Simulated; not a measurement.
# TiH2: enthalpy against pressure

TiH2, I4/mmm, a = 3.203 Å, c = 4.204 Å. The structure is a Materials Project entry; whether it is the stable form wasn't checked. The program: PBE, PAW, 420 eV, Γ-centred 18×18×18 mesh on 3 atoms, Gaussian smearing 0.10 eV; no spin polarisation. Cell and atoms are relaxed at each pressure, and no other structure is tried, so the rows at high pressure may lie past a change of phase. y is the enthalpy over the state at zero pressure; there V0 = 7.190 Å³/atom. The pressures are the targets, met within 0.03 GPa.

| P (GPa) | y (eV/atom) |
| --- | --- |
| -2.0 | -0.0904 |
| 0.0 | 0.0000 |
| 2.0 | 0.0891 |
| 5.0 | 0.2204 |
| 10.0 | 0.4340 |
| 20.0 | ? |
| 40.0 | 1.6094 |

Question: Fit y = c1 P + c2 P² + c3 P³ to the other rows, say what c1 and c2 mean, and predict the missing value.

Answer: Least squares on the rows shown. y = 0.044850 P − 0.00015524 P² + 9.9677×10⁻⁷ P³. Since dH/dP = V, c1 is V0: 0.044850 eV/GPa × 160.2 = 7.185 Å³ against 7.190; c2 = −V0/(2B0) gives B0 = 144 GPa, where a Birch–Murnaghan fit to the volumes of the same runs (not shown) gives 139 GPa. At P = 20.0 the fit asked for gives 0.8429 eV/atom. The run gave 0.8438 eV/atom, so the fit is 0.0009 eV/atom too low, 0.053 % of the span of the series, against an rms of 0.00005 eV/atom on the fitted rows. With a term in P⁴ added, a fit to the same known rows predicts 0.8449 eV/atom, which misses by about as much or more on the other side: the known rows don't fix the higher terms.

The mesh isn't the same in all rows (18×18×18, 20×20×20).

Run times: 7 of the runs behind this (inputs of 3 atoms) needed 20 to 27 s of wall time each (median 22 s), on one thread (processor not recorded). For example: PBE cell relaxation, 22 s. The program was a development build.
